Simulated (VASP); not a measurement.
# VASP inputs for K₂PtC₂ (database structure)

INCAR

```
IBRION = -1
LWAVE = .FALSE.
EDIFF = 1E-7
NBANDS = 26
PREC = Accurate
ENCUT = 520
NSW = 0
NELM = 120
LASPH = .TRUE.
LREAL = .FALSE.
ISIF = 2
SIGMA = 0.02
GGA = PE
LCHARG = .FALSE.
ISMEAR = -1
```

KPOINTS

```
KPOINTS created by Atomic Simulation Environment
0
Gamma
6 6 6
0 0 0
```

KPOINTS_OPT

```
special points
7
Reciprocal
0.0000000000 0.0000000000 0.0000000000 1
0.5000000000 0.0000000000 0.0000000000 1
0.3333333333 0.3333333333 0.0000000000 1
0.0000000000 0.0000000000 0.5000000000 1
0.5000000000 0.0000000000 0.5000000000 1
0.3333333333 0.3333333333 0.5000000000 1
0.0000000000 0.5000000000 0.5000000000 1
```

POSCAR

```
K  Pt C
 1.0000000000000000
     5.1219303753417744   -0.0000000000000000   -0.0000000000000000
    -2.5609651876708872    4.4357218214611418    0.0000000000000000
    -0.0000000000000000    0.0000000000000000    5.2153690126762839
 K   Pt  C
   2   1   2
Cartesian
 -0.0000000000000003  2.9571478809740950  4.0549595371232394
  2.5609651876708868  1.4785739404870473  1.1604094755530450
 -0.0000000000000000  0.0000000000000000  2.6076845063381420
 -0.0000000000000000  0.0000000000000000  4.5835916175655198
 -0.0000000000000000  0.0000000000000000  0.6317773951107638
```

VASP ran with the recommended PBE PAW datasets (36 valence electrons in the cell).

Q: Estimate the main results of this run.

A: gap between bands v and c 0.99 eV; least direct gap 1.03 eV; pressure 1.3 GPa; largest force 0.71 eV/Å.

Band v is the last that the valence electrons fill when counted band by band, and c is the next. Levels in eV from the top of v:

| point | v−1 | v | c | c+1 |
| --- | --- | --- | --- | --- |
| Γ | -1.40 | -1.40 | 3.75 | 4.20 |
| M | -1.34 | -1.28 | 2.20 | 3.64 |
| K | -1.38 | -1.38 | 2.65 | 2.65 |
| A | 0.00 | 0.00 | 2.16 | 2.16 |
| L | -0.05 | -0.04 | 0.99 | 2.35 |
| H | -0.07 | -0.07 | 1.55 | 1.55 |

Time and hardware: the PBE single point behind this (5 atoms in its input) needed 2 min (wall time) on one MPI rank of Intel Xeon Platinum 8488C. The command was `mpirun -np 1 vasp_std`. The host was shared with other jobs.
